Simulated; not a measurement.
# CsI: strain energy, fitted

CsI, Fm-3m, a = 7.638 Å. This isn't the usual stable structure of the compound. The program: PBEsol, PAW, 420 eV, Γ-centred 4×4×4 mesh on 4 atoms, Gaussian smearing 0.02 eV; no spin polarisation. Series: uniaxial strain along c, with a, b and atoms relaxed; x is the strain in per cent. The axes a, b, c are those of the computed cell (5.401, 5.401, 7.638 Å), along [1 1 0], [-1 1 0], [0 0 1] of the cell named above. y is the free energy over the unstrained cell, V0 = 55.690 Å³/atom.

```
x (%) y (meV/atom)
 -3.0             ?
 -2.0          1.92
 -1.0          0.47
  0.0          0.00
  1.0          0.39
  2.0          1.50
  3.0          3.22
```

**Question.** Fit y = c2 x² + c3 x³ to the other rows, turn c2 into a modulus, and predict the missing energy.

**Answer.** Least squares on the rows shown. y = 0.4302 x² − 0.02448 x³. In eV per unit strain² c2 is 4.302; this is Young's modulus along the axis (E = ½ Y V0 ε²): 2 × 4.302 × 160.2 / (55.690) = 25 GPa. At x = -3.0 the fit asked for gives 4.53 meV/atom. The run gave 4.54 meV/atom, so the fit is 0.01 meV/atom too low, within the rms miss on the fitted rows (0.02 meV/atom).

Cost: 14 of the runs behind this (inputs of 4 atoms) needed 5.9 to 39 s of wall time each (median 37 s), on one thread (processor not recorded). For example: PBEsol single point, 5.9 s; PBEsol cell relaxation (6 runs), 36 to 38 s each. This isn't a like-for-like benchmark. The program was a development build.
